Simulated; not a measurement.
Si:

```
CELL_PARAMETERS angstrom
-3.32544 3.32544 1.92239
3.32544 -3.32544 1.92239
3.32544 3.32544 -1.92239
ATOMIC_POSITIONS crystal
Si 0.82120 0.17880 0.00000
Si 0.17880 0.82120 0.00000
Si 0.82120 0.82120 0.64240
Si 0.17880 0.17880 0.35760
```

This isn't the form of Si at room conditions, which is diamond.

Base run:

- Program: an electronic-structure code
- Functional: r2SCAN
- Potentials or basis: all-electron LAPW, scalar-relativistic
- Cutoff: 199 eV (chosen from the basis error)
- Basis error allowed: 0.002 eV/atom
- k mesh: 8 × 8 × 8
- Occupations: fermi-dirac, width 0.05 eV
- Spin: no spin polarisation

Its results: band gap on the k mesh 0.44 eV, indirect (least direct gap 0.58 eV); pressure 0.1 GPa.

Problem. The run is repeated on the same cell with these changes: functional from r2SCAN to LDA. What comes out?

Solution. Band gap on the k mesh 0.15 eV, indirect (least direct gap 0.29 eV); pressure -1.9 GPa.

r2SCAN gives the wider gap, since meta-GGAs in the generalised Kohn-Sham scheme recover part of the derivative discontinuity.

Wall times with 4 atoms in the input: LDA band structure, 12 s; r2SCAN band structure, 14 s. They ran on 2 threads of Arm Neoverse V2. The times give a sense of scale, and aren't a controlled comparison. The hosts were shared, so the times are rough. The program was a development build.
